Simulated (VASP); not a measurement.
# BaH2 (Pnma) in VASP: single point with PBE

Aim: the single point of BaH2 with PBE.

Program: VASP 6.6.1. These are calculated values, not measurements. Logs are shortened: lines on timing, memory, paths and dates and some standing lists are left out, and cuts for length are marked.

### Step 1. The structure

The structure is orthorhombic, space group Pnma (No. 62). Conventional cell: a = 6.882 Å, b = 4.223 Å, c = 7.962 Å, α = 90.00°, β = 90.00°, γ = 90.00°. H (site symmetry m) has 5 Ba at 2.72 to 3.04 Å and 2 H at 3.09 Å as nearest neighbours. H (site symmetry m) has 4 Ba at 2.53 to 2.71 Å as nearest neighbours. Ba (site symmetry m) is surrounded by 5 H at 2.53 to 2.72 Å.

### Step 2. Single point, PBE

INCAR reads:

```
SYSTEM = BaH2
PREC     = Accurate       ! precision mode
ENCUT    = 520            ! plane-wave cutoff, eV
EDIFF    = 1E-7           ! SCF threshold, eV
ISMEAR   = -1             ! smearing method
SIGMA    = 0.1            ! smearing width, eV
LREAL    = .False.        ! projectors in reciprocal space
LASPH    = .True.         ! aspherical terms in the spheres
NELM     = 100            ! most SCF steps
ALGO     = Fast           ! electronic algorithm
ISIF     = 2              ! what is computed and relaxed
LWAVE    = .False.        ! write WAVECAR
LCHARG   = .False.        ! write CHGCAR
GGA      = PE             ! functional
NBANDS   = 36             ! bands
```

KPOINTS reads:

```
regular mesh
0
Gamma
  4 6 4
  0 0 0
```

POSCAR reads:

```
BaH2
1.0
    6.8817530000      0.0000000000      0.0000000000
    0.0000000000      4.2230780000      0.0000000000
    0.0000000000      0.0000000000      7.9618400000
H Ba
8 4
Direct
    0.0430000000      0.2500000000      0.1740000000
    0.4570000000      0.7500000000      0.6740000000
    0.5430000000      0.2500000000      0.3260000000
    0.9570000000      0.7500000000      0.8260000000
    0.6460000000      0.2500000000      0.9135000000
    0.8540000000      0.7500000000      0.4135000000
    0.1460000000      0.2500000000      0.5865000000
    0.3540000000      0.7500000000      0.0865000000
    0.2602900000      0.2500000000      0.8886300000
    0.2397100000      0.7500000000      0.3886300000
    0.7602900000      0.2500000000      0.6113700000
    0.7397100000      0.7500000000      0.1113700000
```

Potentials or basis: VASP PAW PBE potentials, release 64 (H, Ba_sv).

Launch:

```bash
$ cat potpaw_PBE.64/H/POTCAR potpaw_PBE.64/Ba_sv/POTCAR > POTCAR
$ mpirun -np 1 vasp_std > vasp.out
```

OUTCAR:

```text
SYSTEM = BaH2
   PREC = Accurate
   ENCUT = 520
   EDIFF = 1E-7
   ISMEAR = -1
   LREAL = .False.
   LASPH = .True.
   NELM = 100
   ISIF = 2
   GGA = PE

 ion  position               nearest neighbor table
   1  0.043  0.250  0.174-   9 2.72
   2  0.457  0.750  0.674-  10 2.72
   3  0.543  0.250  0.326-  11 2.72
   4  0.957  0.750  0.826-  12 2.72
   5  0.646  0.250  0.913-  11 2.53   9 2.66  12 2.71  12 2.71
   6  0.854  0.750  0.413-  12 2.53  10 2.66  11 2.71  11 2.71
   7  0.146  0.250  0.587-   9 2.53  11 2.66  10 2.71  10 2.71
   8  0.354  0.750  0.087-  10 2.53  12 2.66   9 2.71   9 2.71
   9  0.260  0.250  0.889-   7 2.53   5 2.66   8 2.71   8 2.71   1 2.72  11 4.09  11 4.09  12 4.30
                            12 4.30  10 4.51  10 4.51  10 4.51  10 4.51  12 4.52  12 4.52
  10  0.240  0.750  0.389-   8 2.53   6 2.66   7 2.71   7 2.71   2 2.72  12 4.09  12 4.09  11 4.30
                            11 4.30   9 4.51   9 4.51   9 4.51   9 4.51  11 4.52  11 4.52
  11  0.760  0.250  0.611-   5 2.53   7 2.66   6 2.71   6 2.71   3 2.72   9 4.09   9 4.09  10 4.30
                            10 4.30  12 4.51  12 4.51  12 4.51  12 4.51  10 4.52  10 4.52
  12  0.740  0.750  0.111-   6 2.53   8 2.66   5 2.71   5 2.71   4 2.72  10 4.09  10 4.09   9 4.30
                             9 4.30  11 4.51  11 4.51  11 4.51  11 4.51   9 4.52   9 4.52

  LATTYP: Found a simple orthorhombic cell.
 ALAT       =     4.2230780000
 B/A-ratio  =     1.6295585826
 C/A-ratio  =     1.8853168234

  Lattice vectors:

 A1 = (   0.0000000000,  -4.2230780000,   0.0000000000)
 A2 = (   6.8817530000,   0.0000000000,   0.0000000000)
 A3 = (   0.0000000000,   0.0000000000,   7.9618400000)

Analysis of symmetry for initial positions (statically):
=====================================================================
 Subroutine PRICEL returns:
 Original cell was already a primitive cell.

 Routine SETGRP: Setting up the symmetry group for a
 simple orthorhombic supercell.

 Subroutine GETGRP returns: Found  8 space group operations
 (whereof  2 operations were pure point group operations)
 out of a pool of  8 trial point group operations.

The static configuration has the point symmetry S_2 .
 The point group associated with its full space group is D_2h.

Analysis of symmetry for dynamics (positions and initial velocities):
=====================================================================
 Subroutine PRICEL returns:
 Original cell was already a primitive cell.

 Routine SETGRP: Setting up the symmetry group for a
 simple orthorhombic supercell.

 Subroutine GETGRP returns: Found  8 space group operations
 (whereof  2 operations were pure point group operations)
 out of a pool of  8 trial point group operations.

The dynamic configuration has the point symmetry S_2 .
 The point group associated with its full space group is D_2h.

 Subroutine INISYM returns: Found  8 space group operations
 (whereof  2 operations are pure point group operations),
 and found     1 'primitive' translations

----------------------------------------------------------------------------------------

                                     Primitive cell

  volume of cell :     231.3884

  direct lattice vectors                    reciprocal lattice vectors
     6.881753000  0.000000000  0.000000000     0.145311812  0.000000000  0.000000000
     0.000000000  4.223078000  0.000000000     0.000000000  0.236794111  0.000000000
     0.000000000  0.000000000  7.961840000     0.000000000  0.000000000  0.125599108

  length of vectors
     6.881753000  4.223078000  7.961840000     0.145311812  0.236794111  0.125599108

  position of ions in fractional coordinates (direct lattice)
     0.043000000  0.250000000  0.174000000
     0.457000000  0.750000000  0.674000000
     0.543000000  0.250000000  0.326000000
     0.957000000  0.750000000  0.826000000
     0.646000000  0.250000000  0.913500000
     0.854000000  0.750000000  0.413500000
     0.146000000  0.250000000  0.586500000
     0.354000000  0.750000000  0.086500000
     0.260290000  0.250000000  0.888630000
     0.239710000  0.750000000  0.388630000
     0.760290000  0.250000000  0.611370000
     0.739710000  0.750000000  0.111370000

  ion indices of the primitive-cell ions
   primitive index   ion index
                 1           1
                 2           2
                 3           3
                 4           4
                 5           5
                 6           6
                 7           7
                 8           8
                 9           9
                10          10
                11          11
                12          12

----------------------------------------------------------------------------------------

 KPOINTS: regular mesh

Automatic generation of k-mesh.
 Grid dimensions read from file:
 generate k-points for:    4    6    4

 Generating k-lattice:

  Cartesian coordinates                     Fractional coordinates (reciprocal lattice)
     0.036327953  0.000000000  0.000000000     0.250000000  0.000000000  0.000000000
     0.000000000  0.039465685  0.000000000     0.000000000  0.166666667  0.000000000
     0.000000000  0.000000000  0.031399777     0.000000000  0.000000000  0.250000000

  Length of vectors
     0.036327953  0.039465685  0.031399777

  Shift w.r.t. Gamma in fractional coordinates (k-lattice)
     0.000000000  0.000000000  0.000000000

 Subroutine IBZKPT returns following result:
 ===========================================

 Found     36 irreducible k-points:

 Following reciprocal coordinates:
            Coordinates               Weight
  0.000000  0.000000  0.000000      1.000000
  0.250000  0.000000  0.000000      2.000000
  0.500000  0.000000  0.000000      1.000000
  0.000000  0.166667  0.000000      2.000000
  0.250000  0.166667  0.000000      4.000000
  0.500000  0.166667  0.000000      2.000000
[... 16 lines left out ...]
  0.250000  0.500000  0.250000      4.000000
  0.500000  0.500000  0.250000      2.000000
 [... further k-points ...]
   k-points           NKPTS =     36   k-points in BZ     NKDIM =     36   number of bands    NBANDS=     36
   number of dos      NEDOS =    301   number of ions     NIONS =     12
   total plane-waves  NPLWV = 103680
   dimension x,y,z NGX =    54 NGY =   32 NGZ =   60
   dimension x,y,z NGXF=   108 NGYF=   64 NGZF=  120
   ions per type =               8   4
   NGX,Y,Z   is equivalent  to a cutoff of  13.05, 12.60, 12.53 a.u.
   NGXF,Y,Z  is equivalent  to a cutoff of  26.09, 25.19, 25.06 a.u.
 SYSTEM =  BaH2
   PREC   = accura    normal or accurate (medium, high low for compatibility)
   ISTART =      0    job   : 0-new  1-cont  2-samecut
   ICHARG =      2    charge: 1-file 2-atom 10-const
   ISPIN  =      1    spin polarized calculation?
   LNONCOLLINEAR =      F non collinear calculations
   LSORBIT =      F    spin-orbit coupling
   LASPH  =      T    aspherical Exc in radial PAW
   ENCUT  =  520.0 eV  38.22 Ry    6.18 a.u.  12.80  7.85 14.80*2*pi/ulx,y,z
   NELM   =    100;   NELMIN=  2; NELMDL= -5     # of ELM steps
   EDIFF  = 0.1E-06   stopping-criterion for ELM
   LREAL  =      F    real-space projection
   EDIFFG = 0.1E-05   stopping-criterion for IOM
   NSW    =      0    number of steps for IOM
   IBRION =     -1    ionic relax: 0-MD 1-quasi-New 2-CG
   NFREE  =      0    steps in history (QN), initial steepest desc. (CG)
   ISIF   =      2    stress and relaxation
   ISYM   =      2    0-nonsym 1-usesym 2-fastsym
   POTIM  = 0.5000    time-step for ionic-motion
   TEBEG  =    0.0;   TEEND  =   0.0 temperature during run
   PSTRESS=    0.0 pullay stress
   NELECT =      48.0000    total number of electrons
   NUPDOWN=      -1.0000    fix difference up-down
   EMIN   =  10.00;   EMAX   =-10.00  energy-range for DOS
   EFERMI =   0.00;   METHOD = LEGACY
   ISMEAR =    -1;   SIGMA  =   0.10  broadening in eV -4-tet -1-fermi 0-gaus
   EFERMI_NEDOS =   21; number of points for ismear=-14 and -15
   IALGO  =     68    algorithm
   IMIX   =      4    mixing-type and parameters
     AMIX     =   0.40;   BMIX     =  1.00
     AMIX_MAG =   1.60;   BMIX_MAG =  1.00
  volume/ion in A,a.u.               =      19.28       130.12
  Fermi-wavevector in a.u.,A,eV,Ry     =   0.969114  1.831359 12.778336  0.939181
  Thomas-Fermi vector in A             =   2.099139
   LORBIT       =      0    0 simple, 1 ext, 2 COOP (PROOUT), +10 PAW based schemes
   GGA     = PE    functional components
   LHFCALC =     F    Hartree Fock is set to
   AEXX    =    0.0000 exact exchange contribution
   IVDW    =     0    specifies the selected vdW correction
   LEPSILON=     F    determine dielectric tensor
   LRPA    =     F    only Hartree local field effects (RPA)
 non-spin polarized calculation
 RMM-DIIS sequential band-by-band and
  energy-cutoff  :      520.00
  volume of cell :      231.39
 maximum number of plane-waves:      6282
 NGX is ok and might be reduce to    54
   NGX = 25   NGY = 15   NGZ = 29

 number of electron      47.9999996 magnetization

 Free energy of the ion-electron system (eV)
  ---------------------------------------------------
  ext. energy  EPLUGINS =         0.00000000
  ---------------------------------------------------
  free energy    TOTEN  =       -40.47762502 eV

  energy without entropy =      -40.47762471  energy(sigma->0) =      -40.47762487

 E-fermi :   1.1833     XC(G=0):  -8.1760

 val. band max:       -0.2803778040   @ k =   0.0000   0.0000   0.0000
 cond. band min:       2.6255451793   @ k =   0.5000   0.3333   0.0000
 fundamental gap:      2.9059229833
 Fermi energy:         1.1832515181

 k-point     1 :       0.0000    0.0000    0.0000
  band No.  band energies     occupation
      1     -26.3990      2.00000
      2     -26.3351      2.00000
      3     -26.3286      2.00000
      4     -26.3199      2.00000
      5     -12.0632      2.00000
      6     -11.8613      2.00000
[... 925 lines left out ...]
     35       5.7775      0.00000
     36       5.7775      0.00000

 [... further k-points ...]

------------------------ aborting loop because EDIFF is reached ----------------------------------------

  FORCE on cell =-STRESS in cart. coord.  units (eV):
  Direction    XX          YY          ZZ          XY          YZ          ZX
  --------------------------------------------------------------------------------------
  -------------------------------------------------------------------------------------
  Total       -0.3964710     -1.8590138     -0.2141626      0.0000000      0.0000000      0.0000000
  in kB       -2.7452407    -12.8721637     -1.4829023      0.0000000      0.0000000      0.0000000
  external PRESSURE =      -5.7001022 kB  Pullay stress =       0.0000000 kB

 VOLUME and BASIS-vectors are now :
 -----------------------------------------------------------------------------
  energy-cutoff  :      520.00
  volume of cell :      231.39
      direct lattice vectors                 reciprocal lattice vectors
     6.881753000  0.000000000  0.000000000     0.145311812  0.000000000  0.000000000
     0.000000000  4.223078000  0.000000000     0.000000000  0.236794111  0.000000000
     0.000000000  0.000000000  7.961840000     0.000000000  0.000000000  0.125599108

 POSITION                                       TOTAL-FORCE (eV/Angst)
 -----------------------------------------------------------------------------------
      0.29592      1.05577      1.38536        -0.129887     -0.000000      0.081162
      3.14496      3.16731      5.36628         0.129887      0.000000      0.081162
      3.73679      1.05577      2.59556        -0.129887      0.000000     -0.081162
      6.58584      3.16731      6.57648         0.129887      0.000000     -0.081162
      4.44561      1.05577      7.27314        -0.063652     -0.000000      0.300553
      5.87702      3.16731      3.29222         0.063652      0.000000      0.300553
      1.00474      1.05577      4.66962        -0.063652      0.000000     -0.300553
      2.43614      3.16731      0.68870         0.063652     -0.000000     -0.300553
      1.79125      1.05577      7.07513         0.037298      0.000000      0.140300
      1.64963      3.16731      3.09421        -0.037298      0.000000      0.140300
      5.23213      1.05577      4.86763         0.037298      0.000000     -0.140300
      5.09050      3.16731      0.88671        -0.037298     -0.000000     -0.140300
 -----------------------------------------------------------------------------------
    total drift:                                0.000000     -0.000000      0.000000

  FREE ENERGIE OF THE ION-ELECTRON SYSTEM (eV)
  ---------------------------------------------------
  free  energy   TOTEN  =       -40.4776250221 eV

  energy  without entropy=      -40.4776247148  energy(sigma->0) =      -40.47762487
```

Run time: 10 min. Hardware: 1 thread of Intel Xeon Platinum 8259CL at 2.50GHz (Skylake/Cascade Lake), shared host; peak memory 0.45 GiB.

Results:

```yaml
Free_energy: -40.4776 eV
Pressure: -0.6 GPa
Largest_force: 0.307 eV/Å
Band_gap_on_the_k_mesh: 2.91 eV, indirect (least direct gap 3.39 eV)
```

Forces on the atoms (eV/Å):
```
H   -0.130  0.000  0.081
H    0.130  0.000  0.081
H   -0.130  0.000 -0.081
H    0.130  0.000 -0.081
H   -0.064  0.000  0.301
H    0.064  0.000  0.301
H   -0.064  0.000 -0.301
H    0.064  0.000 -0.301
Ba   0.037  0.000  0.140
Ba  -0.037  0.000  0.140
Ba   0.037  0.000 -0.140
Ba  -0.037  0.000 -0.140
```

Stress tensor (GPa, compression positive):
```
-0.27  0.00  0.00
 0.00 -1.29  0.00
 0.00  0.00 -0.15
```

Levels at points of the mesh, in eV from the valence-band top:
| k point | band 21 | band 22 | band 23 | band 24 | band 25 | band 26 | band 27 | band 28 |
| --- | --- | --- | --- | --- | --- | --- | --- | --- |
| (0.00, 0.00, 0.00) | -0.65 | -0.58 | -0.19 | 0.00 | 3.56 | 3.83 | 4.14 | 4.43 |
| (0.50, 0.00, 0.00) | -0.52 | -0.52 | -0.13 | -0.13 | 3.46 | 3.46 | 3.86 | 3.86 |
| (0.00, 0.50, 0.00) | -0.84 | -0.84 | -0.79 | -0.79 | 3.45 | 3.45 | 3.55 | 3.55 |
| (0.50, 0.50, 0.00) | -0.72 | -0.72 | -0.72 | -0.72 | 3.25 | 3.25 | 3.25 | 3.25 |
| (0.00, 0.00, 0.50) | -0.45 | -0.45 | -0.24 | -0.24 | 3.39 | 3.39 | 3.76 | 3.76 |
| (0.50, 0.00, 0.50) | -0.60 | -0.60 | -0.35 | -0.35 | 3.37 | 3.37 | 3.49 | 3.49 |
| (0.00, 0.50, 0.50) | -0.94 | -0.94 | -0.52 | -0.52 | 3.65 | 3.65 | 4.26 | 4.26 |
| (0.50, 0.50, 0.50) | -0.58 | -0.58 | -0.58 | -0.58 | 3.54 | 3.54 | 3.54 | 3.54 |

Caveat: spin-orbit coupling is left out, which moves the levels of the heavy elements. PBE gaps usually lie below the measured ones, often by a third to a half.
